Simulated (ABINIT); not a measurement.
The system is MnPd.

```
Pd Mn
1.0
     2.87700    0.00000    0.00000
     0.00000    2.87700    0.00000
     0.00000    0.00000    3.58500
Pd Mn
1 1
Direct
  0.50000 0.50000 0.50000
  0.00000 0.00000 0.00000
```

Base run:

| Property | Result |
| --- | --- |
| Program | ABINIT 10.8.3 (patched build) |
| Functional | PBEsol |
| Potentials or basis | JTH PAW PBE v2.0 |
| Cutoff | 844 eV |
| k mesh | 7 × 7 × 6 |
| Occupations | fermi-dirac, width 0.05 eV |
| Spin | collinear spin, ferromagnetic start |
| Starting moments | [0.0, 4.0] μB |

Its results: band gap on the k mesh none (metal or under the smearing width); pressure -4.0 GPa; net moment 4.39 μB per cell; site moments Pd +0.36; Mn +3.79 μB.

After a change of settings the same cell gave: band gap on the k mesh none (metal or under the smearing width); pressure 6.4 GPa; net moment 4.39 μB per cell; site moments Pd +0.34; Mn +3.82 μB. Which change was it?
A. functional from PBEsol to AM05
B. functional from PBEsol to revPBE
C. functional from PBEsol to RPBE
D. functional from PBEsol to PBE

B.

revPBE binds less tightly than PBEsol, so the same cell stands under more pressure.

Caveats: the PAW data sets were made with another functional, which shifts forces and pressure a little.

Cost: 7 timed runs behind this (inputs of 2 atoms) took 2 to 2.9 min of wall time each (median 2.1 min), on one thread of Intel Xeon 6975P-C (Granite Rapids). Among them: PBEsol single point, 2 min; revPBE single point, 2.1 min; RPBE single point, 2.1 min; PBE single point, 2.1 min; AM05 single point, 2.9 min. This isn't a like-for-like benchmark. The hosts were shared, so the times are rough.
